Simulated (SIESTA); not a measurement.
A run of SIESTA 5.4.2 is set up as follows.

Contents of HgSe.fdf:

```
SystemName                      HgSe
SystemLabel                     HgSe
NumberOfSpecies                 2
NumberOfAtoms                   2
%block ChemicalSpeciesLabel
  1  80 Hg
  2  34 Se
%endblock ChemicalSpeciesLabel

LatticeConstant                 1.0 Ang
%block LatticeVectors
     0.0000000000     3.0390000000     3.1605600000
     3.0390000000     0.0000000000     3.1605600000
     3.0390000000     3.0390000000     0.0000000000
%endblock LatticeVectors
AtomicCoordinatesFormat         Ang
%block AtomicCoordinatesAndAtomicSpecies
     0.0000000000     0.0000000000     0.0000000000  1
     4.5585000000     4.5585000000     4.7408400000  2
%endblock AtomicCoordinatesAndAtomicSpecies

%block kgrid.MonkhorstPack
    8   0   0  0.0
    0   8   0  0.0
    0   0   8  0.0
%endblock kgrid.MonkhorstPack
XC.Functional                   GGA
XC.Authors                      PBE
PAO.BasisSize                   DZP
PAO.EnergyShift                 0.003 Ry
Mesh.Cutoff                     800 Ry
OccupationFunction              FD
ElectronicTemperature           0.05 eV
MaxSCFIterations                120
SCF.MustConverge                false
SCF.Mixer.Method                Pulay
SCF.Mixer.Weight                0.25
SCF.Mixer.History               8
SCF.DM.Tolerance                5.0e-05
SCF.H.Tolerance                 1.0e-03 eV
WriteForces                     true
Charge.Mulliken                 end
%block PAO.Basis
  Hg 5
  n=5 0 2
    2.588 0.000
  n=6 0 2
    5.715 0.000
  n=5 1 2
    3.064 0.000
  n=6 1 1
    5.715
  n=5 2 2
    4.977 0.000
  Se 4
  n=4 0 2
    5.139 0.000
  n=4 1 2
    6.735 0.000
  n=3 2 2
    2.657 0.000
  n=4 2 1
    6.735
%endblock PAO.Basis
```

Potentials or basis: PseudoDojo 0.4 standard (PBE files), DZP (energy shift 0.003 Ry; two zetas on semicore shells).

Launch:

```console
$ siesta HgSe.fdf > HgSe.out 2>&1
```

(1) Predict the band gap on the k mesh.

(2) What does it give for the pressure?

Answers

(1) none (metal or under the smearing width).

(2) 3.2 GPa.

Caveat: short orbitals over semicore shells can move pressures by several GPa; the valence orbitals were made in a potential fitted to the semicore shell under them, which widens gaps by tenths of an eV or more; the basis of atomic orbitals isn't converged, which shifts pressures, moduli and gaps.

The PBE single point behind this (2 atoms in its input) took 29 s on one thread of Arm Neoverse V1. The host was shared, so the time is rough.
